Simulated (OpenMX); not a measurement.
# ZrSe2 (P-3m1) in OpenMX: further runs, part 2 of 2

OpenMX 3.8.5. The steps go on from the part before.

## 3. Single point, LDA, 25.78 Å³/atom

ZrSe2.dat reads:

```
System.CurrrentDirectory             ./
System.Name                          ZrSe2
DATA.PATH                            ./DFT_DATA13
level.of.stdout                      1
level.of.fileout                     0
Species.Number                       2
<Definition.of.Atomic.Species
  Zr  Zr7.0-s3p2d2           Zr_CA13
  Se  Se7.0-s3p2d2           Se_CA13
Definition.of.Atomic.Species>

Atoms.Number                         3
Atoms.SpeciesAndCoordinates.Unit     FRAC
<Atoms.SpeciesAndCoordinates
    1  Zr    0.0000000000    0.0000000000    0.0000000000   6.000  6.000
    2  Se    0.6666666667    0.3333333333    0.7500000000   3.000  3.000
    3  Se    0.3333333333    0.6666666667    0.2500000000   3.000  3.000
Atoms.SpeciesAndCoordinates>

Atoms.UnitVectors.Unit               Ang
<Atoms.UnitVectors
     3.7980000000    0.0000000000    0.0000000000
    -1.8990000000    3.2891644836    0.0000000000
     0.0000000000    0.0000000000    6.1920000000
Atoms.UnitVectors>

scf.XcType                           LDA
scf.SpinPolarization                 off
scf.ElectronicTemperature            580.226
scf.energycutoff                     400.0
scf.maxIter                          100
scf.EigenvalueSolver                 band
scf.Kgrid                            9 9 5
scf.Mixing.Type                      rmm-diisk
scf.Init.Mixing.Weight               0.05
scf.Min.Mixing.Weight                0.001
scf.Max.Mixing.Weight                0.3
scf.Mixing.History                   25
scf.Mixing.StartPulay                8
scf.criterion                        1.0e-8
MD.Type                              nomd
```

Potentials or basis: OpenMX 2013 LDA set, Zr7.0-s3p2d2, Se7.0-s3p2d2, fixed grid of 40 × 40 × 75 points.

On the command line:

```sh
openmx ZrSe2.dat -nt 1 > ZrSe2.std
```

Results (log left out):

```
Free energy            : -1869.2427 eV
Largest force          : 0.243 eV/Å
Band gap on the k mesh : 0.21 eV, indirect (least direct gap 0.85 eV)
Mulliken charges       : Zr +0.73; Se -0.36 e
```

Caveat: Mulliken charges move with the basis; an odd mesh through Γ misses points on the zone boundary, where band edges often lie; the basis of atomic orbitals isn't converged, which shifts pressures, moduli and gaps.

## 4. Single point, LDA, 25.27 Å³/atom (volume scaled by 0.98)

Changes to ZrSe2.dat since step 3:

```diff
@@ -21,5 +21,5 @@
 <Atoms.UnitVectors
-     3.7980000000    0.0000000000    0.0000000000
-    -1.8990000000    3.2891644836    0.0000000000
-     0.0000000000    0.0000000000    6.1920000000
+     3.7725092991    0.0000000000    0.0000000000
+    -1.8862546495    3.2670888890    0.0000000000
+     0.0000000000    0.0000000000    6.1504417008
 Atoms.UnitVectors>
@@ -29,3 +29,2 @@
 scf.ElectronicTemperature            580.226
-scf.energycutoff                     400.0
 scf.maxIter                          100
@@ -41 +40,3 @@
 MD.Type                              nomd
+scf.Ngrid                            40 40 75
+scf.energycutoff                     400.0
```

On the command line:

```sh
openmx ZrSe2.dat -nt 1 > ZrSe2.std
```

Results (log left out):

```
Free energy            : -1869.2547 eV
Largest force          : 0.475 eV/Å
Band gap on the k mesh : 0.18 eV, indirect (least direct gap 0.84 eV)
Mulliken charges       : Zr +0.73; Se -0.37 e
```

Caveat: Mulliken charges move with the basis; an odd mesh through Γ misses points on the zone boundary, where band edges often lie; the basis of atomic orbitals isn't converged, which shifts pressures, moduli and gaps.

## 5. Single point, LDA, 26.30 Å³/atom (volume scaled by 1.02)

Changes to ZrSe2.dat since step 4:

```diff
@@ -21,5 +21,5 @@
 <Atoms.UnitVectors
-     3.7725092991    0.0000000000    0.0000000000
-    -1.8862546495    3.2670888890    0.0000000000
-     0.0000000000    0.0000000000    6.1504417008
+     3.8231530509    0.0000000000    0.0000000000
+    -1.9115765255    3.3109476647    0.0000000000
+     0.0000000000    0.0000000000    6.2330078176
 Atoms.UnitVectors>
```

On the command line:

```sh
openmx ZrSe2.dat -nt 1 > ZrSe2.std
```

The run converged. Its results:

* Free energy: -1869.2163 eV
* Largest force: 0.028 eV/Å
* Band gap on the k mesh: 0.24 eV, indirect (least direct gap 0.86 eV)
* Mulliken charges: Zr +0.73; Se -0.36 e

Caveat: Mulliken charges move with the basis; an odd mesh through Γ misses points on the zone boundary, where band edges often lie; the basis of atomic orbitals isn't converged, which shifts pressures, moduli and gaps.

## 6. Single point, LDA, 24.75 Å³/atom (volume scaled by 0.96)

Changes to ZrSe2.dat since step 5:

```diff
@@ -21,5 +21,5 @@
 <Atoms.UnitVectors
-     3.8231530509    0.0000000000    0.0000000000
-    -1.9115765255    3.3109476647    0.0000000000
-     0.0000000000    0.0000000000    6.2330078176
+     3.7466693833    0.0000000000    0.0000000000
+    -1.8733346917    3.2447108656    0.0000000000
+     0.0000000000    0.0000000000    6.1083140657
 Atoms.UnitVectors>
```

Potentials or basis: OpenMX 2013 LDA set, Zr7.0-s3p2d2, Se7.0-s3p2d2, fixed grid of 40 × 40 × 75 points.

On the command line:

```sh
openmx ZrSe2.dat -nt 1 > ZrSe2.std
```

The run converged. Its results:

```
Free energy            : -1869.2508 eV
Largest force          : 0.727 eV/Å
Band gap on the k mesh : 0.15 eV, indirect (least direct gap 0.83 eV)
Mulliken charges       : Zr +0.73; Se -0.37 e
```

Caveat: Mulliken charges move with the basis; an odd mesh through Γ misses points on the zone boundary, where band edges often lie; the basis of atomic orbitals isn't converged, which shifts pressures, moduli and gaps.

## 7. Single point, LDA, 26.82 Å³/atom (volume scaled by 1.04)

Changes to ZrSe2.dat since step 6:

```diff
@@ -21,5 +21,5 @@
 <Atoms.UnitVectors
-     3.7466693833    0.0000000000    0.0000000000
-    -1.8733346917    3.2447108656    0.0000000000
-     0.0000000000    0.0000000000    6.1083140657
+     3.8479794157    0.0000000000    0.0000000000
+    -1.9239897079    3.3324479273    0.0000000000
+     0.0000000000    0.0000000000    6.2734830285
 Atoms.UnitVectors>
```

On the command line:

```sh
openmx ZrSe2.dat -nt 1 > ZrSe2.std
```

Results (log left out):

| Item | Value |
| --- | --- |
| Free energy | -1869.1768 eV |
| Largest force | 0.175 eV/Å |
| Band gap on the k mesh | 0.26 eV, indirect (least direct gap 0.87 eV) |
| Mulliken charges | Zr +0.73; Se -0.36 e |

Caveat: Mulliken charges move with the basis; an odd mesh through Γ misses points on the zone boundary, where band edges often lie; the basis of atomic orbitals isn't converged, which shifts pressures, moduli and gaps.

## 8. Single point, LDA, 24.24 Å³/atom (volume scaled by 0.94)

Changes to ZrSe2.dat since step 7:

```diff
@@ -21,5 +21,5 @@
 <Atoms.UnitVectors
-     3.8479794157    0.0000000000    0.0000000000
-    -1.9239897079    3.3324479273    0.0000000000
-     0.0000000000    0.0000000000    6.2734830285
+     3.7204680409    0.0000000000    0.0000000000
+    -1.8602340205    3.2220198374    0.0000000000
+     0.0000000000    0.0000000000    6.0655971852
 Atoms.UnitVectors>
```

On the command line:

```sh
openmx ZrSe2.dat -nt 1 > ZrSe2.std
```

Results (log left out):

```yaml
Free_energy: -1869.2292 eV
Largest_force: 0.995 eV/Å
Band_gap_on_the_k_mesh: 0.11 eV, indirect (least direct gap 0.82 eV)
Mulliken_charges: Zr +0.73; Se -0.37 e
```

Caveat: Mulliken charges move with the basis; an odd mesh through Γ misses points on the zone boundary, where band edges often lie; the basis of atomic orbitals isn't converged, which shifts pressures, moduli and gaps.

## 9. Single point, LDA, 27.33 Å³/atom (volume scaled by 1.06)

Changes to ZrSe2.dat since step 8:

```diff
@@ -21,5 +21,5 @@
 <Atoms.UnitVectors
-     3.7204680409    0.0000000000    0.0000000000
-    -1.8602340205    3.2220198374    0.0000000000
-     0.0000000000    0.0000000000    6.0655971852
+     3.8724894996    0.0000000000    0.0000000000
+    -1.9362447498    3.3536742825    0.0000000000
+     0.0000000000    0.0000000000    6.3134425964
 Atoms.UnitVectors>
```

Potentials or basis: OpenMX 2013 LDA set, Zr7.0-s3p2d2, Se7.0-s3p2d2, fixed grid of 40 × 40 × 75 points.

On the command line:

```sh
openmx ZrSe2.dat -nt 1 > ZrSe2.std
```

Results (log left out):

```
Free energy            : -1869.1255 eV
Largest force          : 0.363 eV/Å
Band gap on the k mesh : 0.29 eV, indirect (least direct gap 0.87 eV)
Mulliken charges       : Zr +0.72; Se -0.36 e
```

Caveat: Mulliken charges move with the basis; an odd mesh through Γ misses points on the zone boundary, where band edges often lie; the basis of atomic orbitals isn't converged, which shifts pressures, moduli and gaps.

## 10. Equation of state, LDA

Potentials or basis: OpenMX 2013 LDA set, Zr7.0-s3p2d2, Se7.0-s3p2d2, fixed grid of 40 × 40 × 75 points.

This step only gathers the single runs of the series.

Results:

```yaml
Equilibrium_volume: 25.13 Å³/atom
Bulk_modulus_at_fixed_shape_and_positions: 83 GPa
Pressure_derivative_of_the_bulk_modulus: 3.9
```

Energy against volume, from the lowest point:
```tsv
volume (Å³/atom)	energy (meV/atom)
24.237	8.52
24.753	1.33
25.268	0.00
25.784	4.01
26.300	12.81
26.815	25.98
27.331	43.07
```

Caveat: volumes in these bases differ from converged ones by about 1 %, for some elements by several; the cell was scaled at fixed shape and fractional positions, which overstates the stiffness of a crystal with free parameters, most of all of layers and chains; the basis of atomic orbitals isn't converged, which shifts pressures, moduli and gaps.

## 11. Comparison with measurements

Step 2. A measured gap of ZrSe2 is 1.2 eV (indirect; quoted in “Stress-Tuned Optical Transitions in Layered 1T-MX2 (M= Hf, Zr, Sn; X= S, Se) Crystals”, 2022, arxiv:2210.12074); the calculated 0.17 eV misses it by -1.03 eV. So large a miss can be the level of theory's own, or it may mean another phase, state or a wrong row. Spin-orbit coupling on Se, Zr is left out. The value is that of LDA in an atomic basis (OpenMX 2013 LDA set, Zr7.0-s3p2d2, Se7.0-s3p2d2, grid cutoff 400 Ry), whose error adds to the functional's,, without temperature or zero-point motion. Semilocal functionals fall short of measured gaps as a rule.
